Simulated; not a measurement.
CH3CN on a (110) slab of InP (F-43m (No. 216)), 4 planes, outer planes InP (top) and InP (bottom), 1 a cell of 49.1 Å², relaxed and still whole (its atoms last):

```
CELL_PARAMETERS angstrom
8.33479 0.00000 0.00000
0.00000 5.89359 0.00000
0.00000 0.00000 25.85290
ATOMIC_POSITIONS crystal
In 0.25000 0.50000 0.30944
In 0.75000 0.50000 0.30944
P 0.50000 0.25000 0.30944
P 0.00000 0.25000 0.30944
In 0.50000 0.00000 0.39004
In 0.00000 0.00000 0.39004
P 0.75000 0.75000 0.39004
P 0.25000 0.75000 0.39004
In 0.75008 0.50325 0.47441
In 0.24959 0.50317 0.47439
P 0.99985 0.25470 0.47142
P 0.49985 0.25505 0.47102
In 0.00009 0.94765 0.53908
In 0.49987 0.93943 0.53622
P 0.25055 0.72238 0.56000
P 0.74931 0.72281 0.56000
C 0.99373 0.68376 0.68087
C 0.99760 0.91717 0.66344
N 0.00127 0.10115 0.64708
H 0.87632 0.60920 0.67181
H 0.08546 0.58665 0.65975
H 0.01689 0.67310 0.72258
```

All numbers below come from an electronic-structure code, DFT PBE+D3(BJ), scalar-relativistic, plane waves, PAW. Cutoff 420 eV; k points 2×3×1 on the computed 22-atom cell (Γ-centred); Gaussian smearing, width 0.05 eV; no spin polarisation. The cell repeats along c with a dipole correction in the vacuum.

It binds with 0.49 eV a molecule against the clean slab and the free molecule (no zero-point or thermal terms); its shortest contact is N–In 2.94 Å. Take first-order desorption with no barrier to adsorption, no reaction on the face and an assumed prefactor of 10^13 s⁻¹.

(1) How long does a molecule stay at 573 K?

(2) Where does its peak lie in a desorption experiment heated at 5 K/s?

(3) Is this physisorption or chemisorption?

The clean reference is an ideal cut relaxed in this small cell. Real faces with dangling bonds reconstruct or are passivated, and a lower clean face would weaken the binding, shorten τ and lower T_p.

Answers

(1) τ = ν⁻¹·exp(E/k_BT) with k_BT = 0.0494 eV: E/k_BT = 9.9, so τ ≈ 2×10^-9 s. At about one hit a site a second (10⁻⁶ mbar) the coverage is near τ × 1 s⁻¹, so a layer needs roughly 5×10^2 mbar.

(2) The peak obeys E/(k_B·T_p²) = (ν/β)·exp(−E/k_BT_p). Solving gives T_p ≈ 189 K (E/k_BT_p = 30.2). An error of 0.1 eV in E moves it by about 38 K, and larger molecules have larger prefactors, which lowers it.

(3) The tightest contact, N–In 2.94 Å, is 1.38 times the sum of covalent radii, and deformation and lateral interaction add up to -0.11 eV; about 0.01 e cross the plane between them. This is physisorption.

Wall times, where recorded: PBE+D3(BJ) cell relaxation (2 atoms), 3.2 s; PBE+D3(BJ) single point (3 runs, 6 to 22 atoms), 3 to 25 s each; PBE+D3(BJ) relaxation (5 runs, 6 to 22 atoms), 41 s to 15 min each. They ran on 4 threads of various AMD EPYC, Arm Neoverse and Intel Xeon processors. Launch command of the longest: `dft run input.yaml --threads 4 --pin off --max-ram 10240MiB --backend cpu --events-out ev --progress --plain --runs-dir out`. The times give a sense of scale, and aren't a controlled comparison. The hosts were shared, and the program was a development build.
